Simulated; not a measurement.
A plane-wave DFT run (scalar-relativistic PAW potentials unless the input names others): input and command.

```yaml
crystal:
  lattice:
    - [2.6990449059, 0.0, 0.0]
    - [0.0, 5.4493498115, 0.0]
    - [0.0, 0.0, 2.7443774879]
  atoms:
    - { symbol: Ga, position: [0.0, 0.5, 0.8247705927] }
    - { symbol: As, position: [0.0, 0.0, 0.8252294073] }
basis:
  ecutwfc: 420
kpoints:
  mp_grid: { grid: [22, 12, 22] }
hamiltonian:
  xc: pbe
scf:
  max_iter: 60
output:
  forces: true
  eigenvalues: true
  stress: true
```

```bash
dft run input.yaml --threads 1 --pin off --max-ram 2560MiB --backend cpu --events-out ev --progress --plain --runs-dir out
```

Will this input run?

The program refuses it, because of no occupation method (scf.occupations: {"method": "gaussian", "width": 0.15} → not typed). With the sound run's settings it is accepted.

Abridged log:
```
Error: YAML parse error: `scf.occupations.method` is required: fixed only where the cell keeps a band gap throughout the run, explicit beside scf.occupations.values (under evaluate: without them), else a smearing such as fermi_dirac (scf.occupations.width is optional; its entry in the input reference gives the default)
```